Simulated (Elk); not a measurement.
## MnSe (Fm-3m): Fourier components of the computed spin density

```
CELL_PARAMETERS angstrom
0.00000 2.72000 2.72000
2.72000 0.00000 2.72000
2.72000 2.72000 0.00000
ATOMIC_POSITIONS crystal
Mn 0.00000 0.00000 0.00000
Se 0.50000 0.50000 0.50000
```

The source of the geometry is a structure as deposited in COD (the entry's cell lengths or inner coordinates differ somewhat from later room-temperature determinations); atoms and cell stay fixed.

Functional, mesh and filling: LDA, 9×9×9 k mesh, Fermi–Dirac smearing of 0.03 eV. Elk is version 11.2.3 with local patches, all-electron APW+lo. Site moments are integrated in spheres about the atoms. Seed fields start moments on Mn1↑.

Site moments (μB): Mn1 4.19, Se2 0.11. Cell moment 4.61 μB.

F_M is the Fourier component of the spin density over the cell (no orbital part, no thermal factor), F_c that of the electron density; indices refer to the reciprocal vectors of the cell shown.

| h k l | equivalent reflections | sin θ/λ (1/Å) | size of F_M (μB/cell) | size of F_c (e/cell) |
| --- | --- | --- | --- | --- |
| 0 0 0 | 1 | 0.000 | 4.614 | 59.00 |
| -1 0 0 | 8 | 0.159 | ? | 8.40 |
| 0 -1 -1 | 6 | 0.184 | 2.978 | 47.30 |
| -1 1 0 | 12 | 0.260 | 2.086 | 41.59 |
| -1 1 -1 | 24 | 0.305 | 1.641 | 7.41 |
| 0 0 -2 | 8 | 0.318 | 1.546 | 37.83 |
| 2 2 0 | 6 | 0.368 | 1.153 | 35.11 |
| -2 1 0 | 24 | 0.401 | 0.983 | 7.22 |
| 1 2 -1 | 24 | 0.411 | 0.905 | ? |
| 3 1 0 | 24 | 0.450 | 0.718 | 30.77 |
| -1 2 2 | 24 | 0.478 | 0.588 | 6.91 |
| -3 -3 -3 | 8 | 0.478 | 0.615 | 6.91 |
| -2 0 2 | 12 | 0.520 | 0.451 | ? |
| -1 2 -2 | 48 | 0.544 | 0.377 | 6.46 |
| -1 -1 -4 | 24 | 0.551 | 0.363 | 26.33 |
| 0 -3 -3 | 6 | 0.551 | 0.337 | 26.34 |
| -3 -2 1 | 24 | 0.581 | 0.272 | 25.18 |
| 4 3 4 | 24 | 0.603 | 0.239 | 5.95 |
| 2 -2 -2 | 24 | 0.610 | 0.218 | 24.15 |
| 0 0 4 | 8 | 0.637 | 0.184 | 23.23 |
| 0 -3 -4 | 24 | 0.656 | 0.125 | 5.42 |
| -5 -3 -3 | 24 | 0.656 | 0.142 | 5.42 |
| -2 3 1 | 24 | 0.663 | 0.135 | 22.40 |
| -1 -2 -5 | 48 | 0.688 | 0.105 | 21.64 |
| 2 -3 -2 | 48 | 0.706 | 0.070 | 4.92 |
| 0 -1 4 | 24 | 0.706 | 0.082 | 4.92 |

Task: Fill in "size of F_c (e/cell)" for the row "-2 0 2".

Result: 27.62.

Task: Give the missing entry: row "-1 0 0", column "size of F_M (μB/cell)".

Result: 3.189.

Task: Fill in "size of F_c (e/cell)" for the row "1 2 -1".

Result: 32.74.

Task: One atom carries nearly all of the moment. What form factor |F_M|/|F_M(000)| does (0 -1 -1) give?

Result: 0.65 at sin θ/λ = 0.184 1/Å.

Elk makes no search for lower states. These are results for the start and cell typed. The real compound can order otherwise, in a larger cell, or not at all, since semilocal functionals at zero temperature often overstate magnetism.

The Elk run behind this (2 atoms in its input) took 25 s on 2 threads of Arm Neoverse V2. Command: `OMP_NUM_THREADS=2 elk`. The host was shared with other jobs, which can slow a run.
